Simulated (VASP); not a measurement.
Set up this calculation in VASP 6.6.1, as the native input.

| Quantity | Value |
| --- | --- |
| Task | single point |
| Functional | PBE |
| Potentials or basis | VASP PAW PBE potentials, release 64 (Br_GW, H_GW) |
| Cutoff | 500 eV |
| k mesh | 4 × 3 × 3 |
| Occupations | gaussian, width 0.02 eV |
| Spin | no spin polarisation |
| Further INCAR settings | ALGO = Normal; EDIFF = 1e-06 |

The structure of HBr lies in POSCAR:

```
HBr
1.0
    3.3537760000      0.0000000000      0.0000000000
    1.6768880000      4.0388150000      0.0000000000
    1.6768880000      0.0000000000      4.2544000000
Br H
1 1
Direct
    0.5097660000      0.9972760000      0.9887460000
    0.0152700000      0.0012570000      0.9965290000
```

The cell comes from a database or a generator and needn't be the stable form of this composition.

These files were run (other wordings do the same):

INCAR

```
SYSTEM = HBr
PREC = Accurate ; ENCUT = 500
EDIFF = 1E-6 ; ISMEAR = 0
SIGMA = 0.02 ; LREAL = .FALSE.
LASPH = .TRUE. ; NELM = 80
ALGO = Normal ; ISIF = 2
LWAVE = .FALSE. ; LCHARG = .FALSE.
GGA = PE
```

KPOINTS

```
Automatic mesh
0
G
  4 3 3
  0 0 0
```

Potentials or basis: VASP PAW PBE potentials, release 64 (Br_GW, H_GW).

The run is started by

```bash
$ cat potpaw_PBE.64/Br_GW/POTCAR potpaw_PBE.64/H_GW/POTCAR > POTCAR
$ mpirun -np 1 vasp_std > vasp.out
```

Results of the run:

| Property | Result |
| --- | --- |
| Pressure | 0.6 GPa |
| Largest force | 1.242 eV/Å |
| Band gap on the k mesh | 1.54 eV, indirect (least direct gap 1.82 eV) |

Caveat: the k mesh is coarse (spacing up to 0.54 Å⁻¹), so the values aren't converged; an odd mesh through Γ misses points on the zone boundary, where band edges often lie; forces of over 1 eV/Å show positions far from the minimum, so gaps and moduli don't describe the material at rest.

Run time: 4 s on 1 thread of Intel(R) Xeon(R) 6975P-C (Granite Rapids), with other jobs on the host, peak memory 0.16 GiB.
